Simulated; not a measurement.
All numbers below come from DFT PBE, scalar-relativistic, plane waves, PAW. Settings: cutoff 420 eV, Γ-centred meshes no coarser than 0.19 Å⁻¹ for metals and 0.3 Å⁻¹ for insulators (2π included), Gaussian smearing.

These are static lattice energies at zero pressure. Only the structures computed here compete, so a lower one can exist. The k mesh leaves about 4 meV/atom of noise in metals. No run is spin-polarised.

5 distinct structures were compared, and only named types are asked about.

Question: Which is lower for InP, the rock salt or the caesium chloride structure, and by how much?

Answer: The rock salt structure, by 359 meV/atom. It takes 21.3 Å³/atom against 20.5.

Question: Which is lower for InP, the caesium chloride or the zinc blende structure, and by how much?

Answer: The zinc blende structure, by 605 meV/atom. It takes 26.5 Å³/atom against 20.5.

Question: Which is lower for InP, the wurtzite or the caesium chloride structure, and by how much?

Answer: The wurtzite structure, by 600 meV/atom. It takes 26.4 Å³/atom against 20.5.

Timing: 35 of the runs behind this (PBE cell relaxation) took 0.96 s to 2.5 min of wall time each (median 13 s), on 1 to 8 threads of various AMD EPYC, Arm Neoverse and Intel Xeon processors (where recorded). Some hosts were shared, and the program was a development build.
